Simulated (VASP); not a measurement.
Crystal: LaSe.

```
La Se
1.0
     0.00000    3.05292    3.05292
     3.05292    0.00000    3.05292
     3.05292    3.05292    0.00000
La Se
1 1
Direct
  0.00000 0.00000 0.00000
  0.50000 0.50000 0.50000
```

```yaml
Program: VASP 6.6.1
Task: relaxation of cell and atoms
Functional: PBEsol
Potentials_or_basis: VASP PAW PBE potentials, release 64 (La, Se)
Cutoff: 600 eV
k_mesh: 12 × 12 × 12
Occupations: gaussian, width 0.1 eV
Spin: no spin polarisation
```

At the start: pressure -3.0 GPa; volume 28.45 Å³/atom.

Task: Where does the relaxation end?

Result: Over 3 steps the energy falls by 11.8 meV/atom and the volume is 27.26 Å³/atom (-4.2 %); space group Fm-3m (No. 225, to 0.05 Å).

The path:
| step | energy change (eV) | largest force (eV/Å) | pressure (GPa) | volume (Å³) |
| --- | --- | --- | --- | --- |
| 1 | 0.0000 | 0.0000 | -3.02 | 56.91 |
| 2 | -0.0062 | 0.0000 | 3.02 | 52.60 |
| 3 | -0.0235 | 0.0000 | -0.01 | 54.52 |

Final structure:
```
La Se
1.0
     0.00000    3.00961    3.00961
     3.00961    0.00000    3.00961
     3.00961    3.00961    0.00000
La Se
1 1
Direct
  0.00000 0.00000 0.00000
  0.50000 0.50000 0.50000
```

Caveat: the PAW data sets were made with another functional, which shifts forces and pressure a little.

Timing: the PBEsol cell relaxation behind this (2 atoms in its input) took 2.3 min of wall time on one MPI rank of Intel Xeon Platinum 8488C (Sapphire Rapids). Command: `mpirun -np 1 vasp_std > vasp.out`. The host was shared with other jobs.
